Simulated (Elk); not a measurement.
**Doping Li$_{2}$S through the nuclear charge of Li**

The nuclei carry fractional charges, and the cell as many electrons: an alchemical model of alloying.

The cell is held:

```
cell (Å)
  0.0000 2.8445 2.8445
  2.8445 0.0000 2.8445
  2.8445 2.8445 0.0000
atom  nuclear charge  fractional position
  1  3.00  0.2500 0.2500 0.2500
  2  3.00  0.7500 0.7500 0.7500
  3  16.00  0.0000 0.0000 0.0000
```

The cell is entry 1537944 of the Crystallography Open Database, unrelaxed; the entry departs somewhat from later or room-temperature determinations.

Computed with Elk 11.2.3 (with local patches); functional PBE, scalar-relativistic. Settings: a Γ-centred 10×10×10 k mesh, Fermi–Dirac smearing of 0.054 eV, R·Kmax = 7.5, lmax = 8, sphere radii Li 1.98, S 2.42 bohr, no spin polarisation. Methods: all-electron APW+lo with Dirac cores.

The Elk basis is close to the shipped one, so empty levels can be off by a tenth of an eV or more.

Atoms 1, 2 change charge, and the electrons follow. A fractional atom takes the basis of the next heavier element. The S 2p3/2 level counts as depth below the Fermi level (valence top where gapped). N(EF) comes from the interpolated density of states, gaps from the mesh and a band path.

```csv
charges,gap (eV),"N(EF), interpolated DOS (states/eV/atom)","sphere electrons − Z, atom 1",interstitial electrons,S 2p3/2 (eV)
2.70 (He–Li),0.00,0.86,-0.521,1.949,147.79
2.90 (He–Li),0.00,0.42,-0.671,2.148,147.62
3.00 (Li),3.41,0,-0.745,2.248,147.69
host + -0.20 e on a uniform background,0.00,0.40,-0.757,?,147.68
```

Q: Fill in "interstitial electrons" for the row "host + -0.20 e on a uniform background".

A: 2.154.

Q: One more run of the series gave gap (eV) = 0.00, N(EF), interpolated DOS (states/eV/atom) = 0.54, sphere electrons − Z, atom 1 = -0.634, interstitial electrons = 2.097, S 2p3/2 (eV) = 147.64. Which charges did it have?

A: 2.85 (He–Li). This is the case that was computed; others weren't tested.

Time and hardware: 5 timed runs behind this (inputs of 3 atoms) took 38 to 41 s of wall time each (median 38 s), on one thread of Arm Neoverse N1. Launch command: `OMP_NUM_THREADS=1 elk`. The machines were shared with other jobs, which can slow a run.
